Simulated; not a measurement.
This script for cell relaxations under several functionals of N, space group P6_3/mmc with the Python package of the program (0.2.0) holds a mistake.

Input file `n.xyz`:
```text
4
Lattice="4.16723281 0.0 0.0 -2.08361641 3.60892948 0.0 0.0 0.0 7.00600351" Properties=species:S:1:pos:R:3 pbc="T T T"
N    -0.00000002    2.40595300    2.30448501
N    -0.00000002    2.40595300    1.19851674
N     2.08361643    1.20297648    5.80748677
N     2.08361643    1.20297648    4.70151850
```

The script, `lattice_n.py`:
```python
"""How the lattice of N depends on the functional."""

import logging
import sys

import dft
import numpy as np

logging.basicConfig(stream=sys.stdout, format="[%(levelname)s] %(message)s")
logger = logging.getLogger("dft_job")
logger.setLevel(logging.INFO)

SETTINGS = {
    "occupations": "Fixed",
    "kmesh": (5, 5, 3),
    "force_tol": 0.02,
}

def edges_and_angles(cell):
    cell = np.asarray(cell)
    a, b, c = np.linalg.norm(cell, axis=1)
    cosines = cell[1] @ cell[2] / (b * c), cell[0] @ cell[2] / (a * c), cell[0] @ cell[1] / (a * b)
    return (a, b, c, *np.degrees(np.arccos(cosines)))

xtal = dft.Crystal.from_extxyz("n.xyz")

calc = xtal
calc = calc.occupations(SETTINGS["occupations"])
calc = calc.kpoints(mesh=SETTINGS["kmesh"], center="gamma")
calc = calc.basis(19 * dft.Ha)
calc = calc.relax(cell=True, force_tolerance=SETTINGS["force_tol"], max_steps=30)

levels = [("blyp", "d3bj"), ("lda", "none"), ("pbesol", "none")]
logger.info("level            a       b       c    alpha   beta  gamma  V/atom  steps")
for name, dispersion in levels:
    seen = []
    run = calc.functional(name, dispersion=dispersion).session().plan()
    outcome = run.execute(on_event=lambda e: seen.append(e) if e["event"] == "relax_step" else None)
    cell = outcome.lattice.cell_ang
    label = name if dispersion == "none" else f"{name}+{dispersion}"
    print("{:13s} {:7.4f} {:7.4f} {:7.4f} {:6.2f} {:6.2f} {:6.2f}".format(label, *edges_and_angles(cell)), f"{abs(np.linalg.det(cell)) / len(outcome.lattice.sites):7.3f} {len(seen):5d}")
```

Running `python lattice_n.py` prints:
```text
Traceback (most recent call last):
  File "lattice_n.py", line 28, in <module>
    calc = calc.occupations(SETTINGS["occupations"])
           ^^^^^^^^^^^^^^^^
AttributeError: 'Crystal' object has no attribute 'occupations'
```

What is wrong, and how is it mended?

The fault: settings are called on the crystal, without .calculation(). Mended:

```diff
--- before
+++ after
@@ -26,3 +26,3 @@
 
-calc = xtal
+calc = xtal.calculation()
 calc = calc.occupations(SETTINGS["occupations"])
```

After the fix:

Output of `python lattice_n.py`:
```text
[INFO] level            a       b       c    alpha   beta  gamma  V/atom  steps
blyp+d3bj      3.6776  3.6776  7.4313  90.00  90.00 120.00  21.760    17
lda            3.5172  3.5172  6.8421  90.00  90.00 120.00  18.325    14
pbesol         4.5324  4.5324  7.5286  90.00  90.00 120.00  33.485    10
```

Notes:
- No spin polarisation was allowed.
- This isn't the structure that N takes at ambient conditions.
- Hardware and time: 33 s on 1 thread of Arm Neoverse V2 (shared host), peak memory 0.44 GiB.

(Lines on the test bed's own set-up are left out of the output.)
